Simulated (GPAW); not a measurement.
Set up this calculation in GPAW 26.7.0, as an ASE script.

```yaml
Task: single point
Functional: PBE
Potentials_or_basis: GPAW PAW data sets (gpaw-data 1.2.1)
Cutoff: 600 eV
Basis: pw
k_mesh: 8 × 8 × 5
Occupations: gaussian, width 0.013 eV
Spin: no spin polarisation
Maxiter: 150
```

Crystal: SnS2 (Berndtite-2T).

```
Sn S
1.0
     3.63900    0.00000    0.00000
    -1.81950    3.15147    0.00000
     0.00000    0.00000    5.86800
Sn S
1 2
Direct
  0.00000 0.00000 0.00000
  0.66667 0.33333 0.75000
  0.33333 0.66667 0.25000
```

The input as run:

run.py

```python
from ase import Atoms
from ase.dft.bandgap import bandgap
from ase.io import write
from ase.units import GPa
from gpaw import GPAW, PW

atoms = Atoms(['Sn', 'S', 'S'],
              cell=[[3.639, 0.0, 0.0],
                    [-1.8195, 3.1514664444, 0.0],
                    [0.0, 0.0, 5.868]],
              scaled_positions=[[0.0, 0.0, 0.0],
                                [0.6666666667, 0.3333333333, 0.75],
                                [0.3333333333, 0.6666666667, 0.25]],
              pbc=True)

calc = GPAW(mode=PW(600),
            xc='PBE',
            kpts={'size': (8, 8, 5), 'gamma': True},
            occupations={'name': 'methfessel-paxton', 'order': 0, 'width': 0.013000000000000001},
            nbands=24,
            convergence={'density': 1e-05, 'energy': 1e-05},
            maxiter=150,
            txt='gpaw.txt')
atoms.calc = calc
energy = atoms.get_potential_energy()
forces = atoms.get_forces()
stress = atoms.get_stress()
calc.write('gs.gpw')
write('result.traj', atoms)
print(f'Energy: {energy:.6f} eV')
print('Forces (eV/A):')
print(forces.round(4))
print('Stress (GPa):', (stress / GPa).round(3))
print('Fermi level:', round(calc.get_fermi_level(), 4), 'eV')
print(f'Gap: {bandgap(calc)[0]:.4f} eV, direct: {bandgap(calc, direct=True)[0]:.4f} eV')
```

Potentials or basis: GPAW PAW data sets (gpaw-data 1.2.1), pw.

Command:

```sh
$ OMP_NUM_THREADS=1 python run.py
```

It gave:

```json
{
 "Pressure": "4.0 GPa",
 "Largest force": "0.216 eV/Å",
 "Band gap on the k mesh": "1.47 eV, indirect (least direct gap 1.96 eV)"
}
```

Caveat: spin-orbit coupling is left out, which moves the levels of the heavy elements; an odd mesh through Γ misses points on the zone boundary, where band edges often lie; this functional lacks dispersion, which binds the layers, so the pressure and a relaxed spacing across them are unreliable.

Wall time 37 s on 1 thread of Arm Neoverse V2, with other jobs on the host, peak memory 0.19 GiB.
